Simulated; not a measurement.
**KNbO3 (Pm-3m): from the first guess to the electronic structure**

Task: find the zero-pressure cell of KNbO3 (Pm-3m) and describe its electrons.

Program: an electronic-structure code. Level of theory: DFT PBE, scalar-relativistic, plane waves, PAW. These are calculated values, not measurements.

Spin polarisation is switched off on purpose; where the compound carries moments, volume, stiffness and gap are then not the real material's.

**1. The system as given**

The structure is cubic, space group Pm-3m (No. 221). Conventional cell: a = 4.029 Å, b = 4.029 Å, c = 4.029 Å, α = 90.00°, β = 90.00°, γ = 90.00°. K (site symmetry m-3m) has 12 O at 2.85 Å as nearest neighbours. Around Nb (site symmetry m-3m) lie 6 O at 2.01 Å. Around O (site symmetry 4/mmm) lie 2 Nb at 2.01 Å and 4 K at 2.85 Å.

As a file:

```
K Nb O
1.0
     4.02918    0.00000    0.00000
     0.00000    4.02918    0.00000
     0.00000    0.00000    4.02918
K Nb O
1 1 3
Direct
  0.00000 0.00000 0.00000
  0.50000 0.50000 0.50000
  0.00000 0.50000 0.50000
  0.50000 0.00000 0.50000
  0.50000 0.50000 0.00000
```

**2. At the starting volume**

Input file input.yaml:

```yaml
crystal:
  lattice:
    - [4.02918278, 0.0, 0.0]
    - [0.0, 4.02918278, 0.0]
    - [0.0, 0.0, 4.02918278]
  atoms:
    - { symbol: K, position: [0.0, 0.0, 0.0] }
    - { symbol: Nb, position: [0.5, 0.5, 0.5] }
    - { symbol: O, position: [0.0, 0.5, 0.5] }
    - { symbol: O, position: [0.5, 0.0, 0.5] }
    - { symbol: O, position: [0.5, 0.5, 0.0] }
basis:
  ecutwfc: 420
  ecutrho_ratio: 4
kpoints:
  mp_grid: { grid: [8, 8, 8] }
hamiltonian:
  xc: pbe
scf:
  occupations: { method: gaussian, width: 0.05 }
output:
  forces: true
  stress: true
  eigenvalues: true
```

On the command line:

```console
> dft run input.yaml --threads 1 --pin off --max-ram 2560MiB --backend cpu --events-out ev --progress --plain --runs-dir out
```

Log:

```text
Warning: RAYON_NUM_THREADS=1 ignored (pool sized by the plan → 1); use --threads N
Engine: dft, aarch64-unknown-linux-gnu
Pseudopotentials: kind: paw
Pseudopotential: K, paw, valence charge 9, recommended cutoff 420 eV (normal), K.paw
Pseudopotential: Nb, paw, valence charge 13, recommended cutoff 420 eV (normal), Nb.paw
Pseudopotential: O, paw, valence charge 6, recommended cutoff 420 eV (normal), O.paw
Functional definition: PBE
  parameter kappa = 0.804
  parameter beta = 0.06672455060314922
  exchange = pbe_x(kappa = kappa, mu = beta*pi^2/3)
  correlation = pbe_c(beta = beta)
Crystal: 5 atoms, lattice volume = 65.411 Å³
Basis set: ecut = 420 eV, 1309 PW (Γ), exchange–correlation on 54×54×54 points (8 copies of the dense FFT grid, shifted against one another)
Bands: 25, of which v1, the nominal top of the filled ones, is band 20 counted from 1 (19 counted from 0)
Symmetry: 48 space group operations
Space group: Pm-3m (ITA 221), of the structure as read, at distance tolerance 4.0e-5 Å
k-points: 35 of 512
Non-local potential: K, projectors of the file, l = 0: 3, l = 1: 2, l = 2: 2
Non-local potential: Nb, projectors of the file, l = 0: 3, l = 1: 2, l = 2: 2, l = 3: 1
Non-local potential: O, projectors of the file, l = 0: 2, l = 1: 2, l = 2: 1
PAW form: soft (Blöchl's): semilocal exchange-correlation on the pseudo side does not see the compensation charge
PAW one-centre angular grid: K, 110 points (default); XC on 64 Gauss nodes
PAW one-centre angular grid: Nb, 590 points (default); XC on 64 Gauss nodes
PAW one-centre angular grid: O, 110 points (default); XC on 64 Gauss nodes
Initial density: superposition of atomic densities (neutral atoms: chi_scale 0, normalization atom), corrected by the library's trained network
Initial wavefunctions: pseudopotential atomic-orbital guess
Functional: x = pbe(κ = 0.804, μ = 0.2195149727645171), c = pbe(β = 0.06672455060314922)
SCF iter   1: F=—  HF=-7797.525539 eV  |F-HF|=—  |Δ(HF+E_count)|=         —  Δρ=1.26e-3  dr2=2.23e-4  ethr=1.77e-3  ⟨swp⟩=5.9  Hψ=4264  notcnv=0
preconditioner: auto → Resta (q_TF=auto, 2.514 Å⁻¹)  ε∞=5.3  [insulator: Δε(μ)=1.530 eV  Ē_g=12.181 eV  σ=0.050 eV  W_gap=1.00  n_scr=18 (ndim 8)  ℏωp=25.1 eV  f_vac=0.016  D(μ)=0.00/eV (n_scr^D=0)  ε∞_Penn≈5.3]
SCF iter   2: F=—  HF=-7797.525866 eV  |F-HF|=—  |Δ(HF+E_count)|=   3.27e-4  Δρ=6.63e-4  dr2=9.50e-5  ethr=5.56e-7  ⟨swp⟩=2.0  Hψ=1860  notcnv=0
SCF iter   3: F=—  HF=-7797.526833 eV  |F-HF|=—  |Δ(HF+E_count)|=   9.67e-4  Δρ=3.88e-4  dr2=8.71e-5  ethr=2.37e-7  ⟨swp⟩=2.0  Hψ=1353  notcnv=0
SCF iter   4: F=—  HF=-7797.526821 eV  |F-HF|=—  |Δ(HF+E_count)|=   1.20e-5  Δρ=5.98e-5  dr2=2.44e-6  ethr=2.18e-7  ⟨swp⟩=2.1  Hψ=1083  notcnv=0
SCF iter   5: F=—  HF=-7797.526822 eV  |F-HF|=—  |Δ(HF+E_count)|=   3.94e-7  Δρ=2.04e-5  dr2=3.43e-7  ethr=6.10e-9  ⟨swp⟩=2.0  Hψ=1465  notcnv=0
SCF iter   6: F=—  HF=-7797.526822 eV  |F-HF|=—  |Δ(HF+E_count)|=   6.45e-8  Δρ=1.26e-5  dr2=1.56e-7  ethr=2.50e-10  ⟨swp⟩=7.1  Hψ=3208  notcnv=0
SCF iter   7: F=-7797.526822 eV  HF=-7797.526822 eV  |F-HF|=2.08e-8  |Δ(HF+E_count)|=   1.50e-8  Δρ=5.14e-6  dr2=2.53e-8  ethr=2.50e-10  ⟨swp⟩=3.8  Hψ=2558  notcnv=0
SCF 1 converged in 7 iterations: F = -7797.526822 eV  dr2 = 2.53e-8
SCF converged after 7 iterations
Free energy (F): -7797.526822 eV
Harris-Foulkes:  -7797.526822 eV  (|F-HF|=2.08e-8)
Internal energy: -7797.526822 eV  (E = F + TS)
E sigma→0 (E₀):  -7797.526822 eV
Fermi energy:    8.891527 eV
--- Per-component energies (eV) ---
  E_band       = -232.431640
  E_kinetic    = 1173.155668
  E_local      = -2401.881281  (includes V_loc(G=0)·N_el)
  E_nonlocal   = 269.966555
  E_hartree    = 814.358457
  E_xc         = -533.326465
  E_vxc        = -661.840112  (∫ρ·V_xc dr)
  E_paw        = -4327.096797  (= ΣΔE_a)
  E_vpaw       = -240.557864  (= ΣTr[D̂ρ^β])
  E_aug_tail   = 0.007249  (compensation charges beyond the density's cutoff)
  E_ewald      = -2792.710208
  E_smearing   = -0.000000  (= −TS)
  E_closure    = 0.000000  (closes the sum)
  Σ components = -7797.526822   (vs F -7797.526822, Δ=0.00e0)
--- Forces (eV/Å), atoms counted from 1 ---
  atom   1  K      0.00000000     0.00000000     0.00000000
  atom   2  Nb     0.00000000    -0.00000000     0.00000000
  atom   3  O      0.00000000    -0.00000000    -0.00000000
  atom   4  O      0.00000000    -0.00000000    -0.00000000
  atom   5  O      0.00000000    -0.00000000    -0.00000000
  max |Σ_I F_I| component: 5.15e-29 eV/Å
--- Stress (GPa, compression-positive) ---
       -0.361452       0.000000       0.000000
       -0.000000      -0.361452      -0.000000
        0.000000      -0.000000      -0.361452
  P = ⅓ Tr σ = -0.3615 GPa (-3.615 kbar)
--- Band table (eV; the first three rows and the last of 35) ---
  k-point 0: bands = ["-46.8503", "-22.9056", "-22.9056", "-22.9056", "-19.2137", "-8.9804", "-8.5433", "-8.5433", "-2.7509", "-2.7509", "-2.7509", "5.8975", "5.8975", "5.8975", "7.0974", "7.0974", "7.0974", "7.4741", "7.4741", "7.4741", "9.6548", "9.6548", "9.6548", "13.3074", "13.3074"]
  k-point 1: bands = ["-46.8500", "-22.9240", "-22.9050", "-22.9050", "-19.2101", "-8.9455", "-8.5402", "-8.4579", "-2.7461", "-2.7461", "-2.7329", "5.5415", "5.8733", "5.8733", "6.8548", "6.8548", "7.0317", "7.0495", "7.3987", "7.3987", "9.6703", "10.1163", "10.1163", "13.3099", "13.9247"]
  k-point 2: bands = ["-46.8494", "-22.9680", "-22.9034", "-22.9034", "-19.2014", "-8.9221", "-8.5329", "-8.1715", "-2.7343", "-2.7343", "-2.6891", "4.5317", "5.8025", "5.8025", "6.3913", "6.3913", "6.5030", "6.8787", "7.3353", "7.3353", "9.7081", "11.0299", "11.0299", "13.3157", "14.9286"]
  k-point 34: bands = ["-46.8450", "-23.0171", "-23.0171", "-23.0171", "-19.1660", "-7.6318", "-7.6318", "-7.6318", "-2.9765", "-2.9765", "-2.9765", "2.8914", "2.8914", "3.6822", "4.3246", "4.3246", "4.3246", "8.1281", "8.1281", "8.1281", "13.3294", "13.3294", "13.3294", "16.9996", "16.9996"]
```

It took 6.1 s on 1 thread of Arm Neoverse N1, shared host; peak memory 0.33 GiB.

Result: volume 13.082 Å³/atom, pressure -0.36 GPa, gap on the mesh 1.53 eV.

**3. Stepping to 13.030 Å³/atom**

input.yaml: that of step 2 with these lines changed.

```diff
@@ -2,5 +2,5 @@
   lattice:
-    - [4.02918278, 0.0, 0.0]
-    - [0.0, 4.02918278, 0.0]
-    - [0.0, 0.0, 4.02918278]
+    - [4.0238033573, 0.0, 0.0]
+    - [0.0, 4.0238033573, 0.0]
+    - [0.0, 0.0, 4.0238033573]
   atoms:
```

On the command line:

```console
> dft run input.yaml --threads 1 --pin off --max-ram 2560MiB --backend cpu --events-out ev --progress --plain --runs-dir out
```

Log (excerpt; [...] marks lines left out):

```text
Warning: RAYON_NUM_THREADS=1 ignored (pool sized by the plan → 1); use --threads N
[...]
[... 5 set-up lines as earlier in the session ...]
[...]
Crystal: 5 atoms, lattice volume = 65.149 Å³
Basis set: ecut = 420 eV, 1309 PW (Γ), exchange–correlation on 54×54×54 points (8 copies of the dense FFT grid, shifted against one another)
Bands: 25, of which v1, the nominal top of the filled ones, is band 20 counted from 1 (19 counted from 0)
[... 2 set-up lines as earlier in the session ...]
k-points: 35 of 512
[...]
SCF iter   1: F=—  HF=-7797.525396 eV  |F-HF|=—  |Δ(HF+E_count)|=         —  Δρ=1.26e-3  dr2=2.22e-4  ethr=1.77e-3  ⟨swp⟩=5.9  Hψ=4250  notcnv=0
[...]
SCF iter   7: F=-7797.526691 eV  HF=-7797.526691 eV  |F-HF|=1.09e-8  |Δ(HF+E_count)|=   1.13e-8  Δρ=3.75e-6  dr2=1.36e-8  ethr=2.50e-10  ⟨swp⟩=3.8  Hψ=2522  notcnv=0
[...]
SCF converged after 7 iterations
Free energy (F): -7797.526691 eV
[...]
E sigma→0 (E₀):  -7797.526691 eV
Fermi energy:    8.949000 eV
[...]
--- Forces (eV/Å), atoms counted from 1 ---
  atom   1  K     -0.00000000     0.00000000     0.00000000
  atom   2  Nb     0.00000000     0.00000000    -0.00000000
  atom   3  O      0.00000000    -0.00000000    -0.00000000
  atom   4  O      0.00000000    -0.00000000     0.00000000
  atom   5  O      0.00000000     0.00000000     0.00000000
[...]
--- Stress (GPa, compression-positive) ---
        0.342246       0.000000       0.000000
        0.000000       0.342246       0.000000
        0.000000       0.000000       0.342246
  P = ⅓ Tr σ = 0.3422 GPa (3.422 kbar)
--- Band table (eV; the first three rows and the last of 35) ---
[... band rows left out ...]
[...]
```

Wall time 6.3 s (1 thread of Arm Neoverse N1, shared host); peak memory 0.33 GiB.

Read off: volume 13.030 Å³/atom, pressure 0.34 GPa, gap on the mesh 1.53 eV.

**4. Volume 13.055 Å³/atom**

input.yaml: that of step 3 with these lines changed.

```diff
@@ -2,5 +2,5 @@
   lattice:
-    - [4.0238033573, 0.0, 0.0]
-    - [0.0, 4.0238033573, 0.0]
-    - [0.0, 0.0, 4.0238033573]
+    - [4.0264066459, 0.0, 0.0]
+    - [0.0, 4.0264066459, 0.0]
+    - [0.0, 0.0, 4.0264066459]
   atoms:
```

On the command line:

```console
> dft run input.yaml --threads 1 --pin off --max-ram 2560MiB --backend cpu --events-out ev --progress --plain --runs-dir out
```

Log:

```text
Warning: RAYON_NUM_THREADS=1 ignored (pool sized by the plan → 1); use --threads N
[... 10 set-up lines as earlier in the session ...]
Crystal: 5 atoms, lattice volume = 65.276 Å³
Basis set: ecut = 420 eV, 1309 PW (Γ), exchange–correlation on 54×54×54 points (8 copies of the dense FFT grid, shifted against one another)
Bands: 25, of which v1, the nominal top of the filled ones, is band 20 counted from 1 (19 counted from 0)
[... 2 set-up lines as earlier in the session ...]
k-points: 35 of 512
[... 10 set-up lines as earlier in the session ...]
SCF iter   1: F=—  HF=-7797.525565 eV  |F-HF|=—  |Δ(HF+E_count)|=         —  Δρ=1.26e-3  dr2=2.22e-4  ethr=1.77e-3  ⟨swp⟩=5.9  Hψ=4256  notcnv=0
preconditioner: auto → Resta (q_TF=auto, 2.514 Å⁻¹)  ε∞=5.3  [insulator: Δε(μ)=1.534 eV  Ē_g=12.199 eV  σ=0.050 eV  W_gap=1.00  n_scr=18 (ndim 8)  ℏωp=25.2 eV  f_vac=0.016  D(μ)=0.00/eV (n_scr^D=0)  ε∞_Penn≈5.3]
SCF iter   2: F=—  HF=-7797.525899 eV  |F-HF|=—  |Δ(HF+E_count)|=   3.34e-4  Δρ=6.65e-4  dr2=9.49e-5  ethr=5.55e-7  ⟨swp⟩=2.0  Hψ=1860  notcnv=0
SCF iter   3: F=—  HF=-7797.526873 eV  |F-HF|=—  |Δ(HF+E_count)|=   9.74e-4  Δρ=3.83e-4  dr2=8.28e-5  ethr=2.37e-7  ⟨swp⟩=2.0  Hψ=1352  notcnv=0
SCF iter   4: F=—  HF=-7797.526862 eV  |F-HF|=—  |Δ(HF+E_count)|=   1.05e-5  Δρ=5.86e-5  dr2=2.33e-6  ethr=2.07e-7  ⟨swp⟩=2.1  Hψ=1126  notcnv=0
SCF iter   5: F=—  HF=-7797.526863 eV  |F-HF|=—  |Δ(HF+E_count)|=   3.93e-7  Δρ=1.86e-5  dr2=2.81e-7  ethr=5.81e-9  ⟨swp⟩=2.0  Hψ=1451  notcnv=0
SCF iter   6: F=—  HF=-7797.526863 eV  |F-HF|=—  |Δ(HF+E_count)|=   7.80e-8  Δρ=1.20e-5  dr2=1.42e-7  ethr=2.50e-10  ⟨swp⟩=7.1  Hψ=3187  notcnv=0
SCF iter   7: F=-7797.526863 eV  HF=-7797.526863 eV  |F-HF|=1.74e-8  |Δ(HF+E_count)|=   1.36e-8  Δρ=4.71e-6  dr2=2.13e-8  ethr=2.50e-10  ⟨swp⟩=3.8  Hψ=2550  notcnv=0
SCF 1 converged in 7 iterations: F = -7797.526863 eV  dr2 = 2.13e-8
SCF converged after 7 iterations
Free energy (F): -7797.526863 eV
Harris-Foulkes:  -7797.526863 eV  (|F-HF|=1.74e-8)
Internal energy: -7797.526863 eV  (E = F + TS)
E sigma→0 (E₀):  -7797.526863 eV
Fermi energy:    8.921153 eV
--- Per-component energies (eV) ---
  E_band       = -231.343183
  E_kinetic    = 1173.416995
  E_local      = -2399.326443  (includes V_loc(G=0)·N_el)
  E_nonlocal   = 269.977902
  E_hartree    = 813.555860
  E_xc         = -533.397048
  E_vxc        = -661.935931  (∫ρ·V_xc dr)
  E_paw        = -4327.125634  (= ΣΔE_a)
  E_vpaw       = -240.595904  (= ΣTr[D̂ρ^β])
  E_aug_tail   = 0.007235  (compensation charges beyond the density's cutoff)
  E_ewald      = -2794.635731
  E_smearing   = -0.000000  (= −TS)
  E_closure    = -0.000000  (closes the sum)
  Σ components = -7797.526863   (vs F -7797.526863, Δ=0.00e0)
--- Forces (eV/Å), atoms counted from 1 ---
  atom   1  K     -0.00000000     0.00000000     0.00000000
  atom   2  Nb     0.00000000    -0.00000000    -0.00000000
  atom   3  O      0.00000000     0.00000000     0.00000000
  atom   4  O      0.00000000    -0.00000000     0.00000000
  atom   5  O      0.00000000     0.00000000    -0.00000000
  max |Σ_I F_I| component: 4.94e-29 eV/Å
--- Stress (GPa, compression-positive) ---
       -0.000106       0.000000       0.000000
        0.000000      -0.000106       0.000000
        0.000000       0.000000      -0.000106
  P = ⅓ Tr σ = -0.0001 GPa (-0.001 kbar)
--- Band table (eV; the first three rows and the last of 35) ---
  k-point 0: bands = ["-46.8133", "-22.8710", "-22.8710", "-22.8710", "-19.1842", "-8.9589", "-8.5223", "-8.5223", "-2.7219", "-2.7219", "-2.7219", "5.9257", "5.9257", "5.9257", "7.1217", "7.1217", "7.1217", "7.5019", "7.5019", "7.5019", "9.6866", "9.6866", "9.6866", "13.3554", "13.3554"]
  k-point 1: bands = ["-46.8131", "-22.8896", "-22.8703", "-22.8703", "-19.1805", "-8.9240", "-8.5193", "-8.4363", "-2.7170", "-2.7170", "-2.7036", "5.5695", "5.9011", "5.9011", "6.8789", "6.8789", "7.0556", "7.0757", "7.4263", "7.4263", "9.7021", "10.1492", "10.1492", "13.3579", "13.9740"]
  k-point 2: bands = ["-46.8124", "-22.9341", "-22.8688", "-22.8688", "-19.1717", "-8.9011", "-8.5119", "-8.1476", "-2.7052", "-2.7052", "-2.6594", "4.5572", "5.8287", "5.8287", "6.4156", "6.4156", "6.5273", "6.9020", "7.3626", "7.3626", "9.7401", "11.0656", "11.0656", "13.3637", "14.9796"]
  k-point 34: bands = ["-46.8080", "-22.9836", "-22.9836", "-22.9836", "-19.1360", "-7.6040", "-7.6040", "-7.6040", "-2.9494", "-2.9494", "-2.9494", "2.9101", "2.9101", "3.7074", "4.3454", "4.3454", "4.3454", "8.1556", "8.1556", "8.1556", "13.3732", "13.3732", "13.3732", "17.0326", "17.0326"]
```

It took 6.5 s on 1 thread of Arm Neoverse N1, shared host; peak memory 0.33 GiB.

Result: volume 13.055 Å³/atom, pressure 0.00 GPa, gap on the mesh 1.53 eV.

**5. The volume search in one table**

```tsv
step	level	mesh	relaxed	volume (Å³/atom)	pressure (GPa)
2	PBE	8×8×8	nothing	13.082	-0.36
3	PBE	8×8×8	nothing	13.030	0.34
4	PBE	8×8×8	nothing	13.055	0.00
```

(Part 1 of 2 ends here.)
